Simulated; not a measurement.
# HfV2

```
Hf V
1.0
     0.00000    3.69900    3.69900
     3.69900    0.00000    3.69900
     3.69900    3.69900    0.00000
Hf V
2 4
Direct
  0.50000 0.50000 0.50000
  0.75000 0.75000 0.75000
  0.12500 0.12500 0.12500
  0.62500 0.12500 0.12500
  0.12500 0.12500 0.62500
  0.12500 0.62500 0.12500
```

Atoms are numbered in the order listed.

The cell comes from COD entry 1522805, which wasn't checked; take it as a given geometry.

The magnetic state is the one reached from the start moments; no search over orders was made, so it needn't be the ground state.

Spin–orbit coupling is left out, though it moves levels of the heavy atoms by tenths of an eV or more.

All numbers are computed: DFT, PBE, all-electron LAPW, scalar-relativistic; DFT, PBE, PAW with the program's default frozen-core files, scalar-relativistic; DFT, PBE, all-electron PAW with datasets made for the crystal, scalar-relativistic.

For LAPW: a Γ-centred 7×7×7 k mesh, Fermi–Dirac smearing of 0.03 eV, basis error target 1 meV/atom, spin-polarised from start moments V3 1.5, V4 1.5, V5 1.5, V6 1.5 μB. PAW takes a cutoff of 420 eV at this cell. The crystal-made all-electron datasets (AE datasets) take a cutoff of 380 eV at this cell. The runs share mesh, smearing and spin set-up. Values come from LAPW unless marked.

- Löwdin charges (with 0.59 e of the cell spilling out of the atomic basis, so their sizes and signs hang on that basis): Hf1 -0.06, V3 0.18 e
- Bader charges (from the PAW run): Hf1 +0.75, V3 -0.38 e
- Density of states at the Fermi level (0.2 eV bin): 15.70 states/eV per cell
- Contact hyperfine fields (crystal-made datasets): Hf1 -2.3, V3 0.2 T, core polarisation included, positive along the moment of the spin-up electrons
- Moment of the cell: 0.82 μB
- Volume per atom: 16.87 Å³

Q: Give the computed value. Moments in the spheres.

A: Hf1 0.05, V3 0.13 μB.

Q: Give the computed value. Band gap.

A: none: bands cross the Fermi level, a metal.

Q: Give the computed value. Pressure at this cell.

A: -4.35 GPa.

Cost: 3 timed runs behind this (inputs of 6 atoms) took 74 s to 4.5 min of wall time each, on 2 threads (processor not recorded). The program was a development build.
